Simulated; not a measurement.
## Spin–orbit splittings in LiAg

```
Li Ag
1.0
     3.16800    0.00000    0.00000
     0.00000    3.16800    0.00000
     0.00000    0.00000    3.16800
Li Ag
1 1
Direct
  0.00000 0.00000 0.00000
  0.50000 0.50000 0.50000
```

Atoms are numbered in the order listed.

The conventional cell has a = 3.168 Å, b = 3.168 Å, c = 3.168 Å, α = 90.00°, β = 90.00°, γ = 90.00°. Around Li (atom 1) lie 8 Ag at 2.74 Å. Ag (atom 2) is surrounded by 8 Li at 2.74 Å.

The cell is COD entry 9008815, as deposited and not checked against the literature; nothing was relaxed.

Levels of theory: DFT, PBE, all-electron LAPW, scalar-relativistic; DFT, PBE, all-electron LAPW, Dirac equation with spin-orbit coupling.

The runs use a Γ-centred 13×13×13 k mesh, Fermi–Dirac smearing of 0.05 eV, basis error target 0.5 meV/atom, no spin polarisation.

Levels between -8 and 5 eV, each run counted from its own valence-band top where it has a gap, else its Fermi level. Scalar levels are listed once for both spins; with the coupling every spinor state is counted. Levels near the edges of the range can cross them.

Q: At Γ (0.000, 0.000, 0.000) the scalar-relativistic levels are -6.11, -5.33 (×2), -3.94 (×3). What are they with spin–orbit coupling?

A: -6.11 (×2), -5.38 (×4), -4.00 (×4), -3.70 (×2).

Q: At X (0.000, 0.500, 0.000) the scalar-relativistic levels are -5.41, -5.15, -4.46 (×2), -3.89, -1.67, -1.37. What are they with spin–orbit coupling?

A: -5.45 (×2), -5.22 (×2), -4.54 (×2), -4.35 (×2), -3.81 (×2), -1.66 (×2), -1.37 (×2).

Q: At R (0.500, 0.500, 0.500) the scalar-relativistic levels are -5.33 (×3), -3.45 (×2), 4.33 (×3). What are they with spin–orbit coupling?

A: -5.46 (×4), -5.15 (×2), -3.41 (×4), 3.99 (×2), 4.49 (×4).

Time and hardware: of two timed runs behind this (inputs of 2 atoms), the shorter took 15 s of wall time and the longer 46 s, on one thread (processor not recorded). Launch command of the longer: `dft run input.yaml --threads 1 --pin off --max-ram 2048MiB --backend cpu --events-out ev --progress --plain --runs-dir out`. The program was a development build.
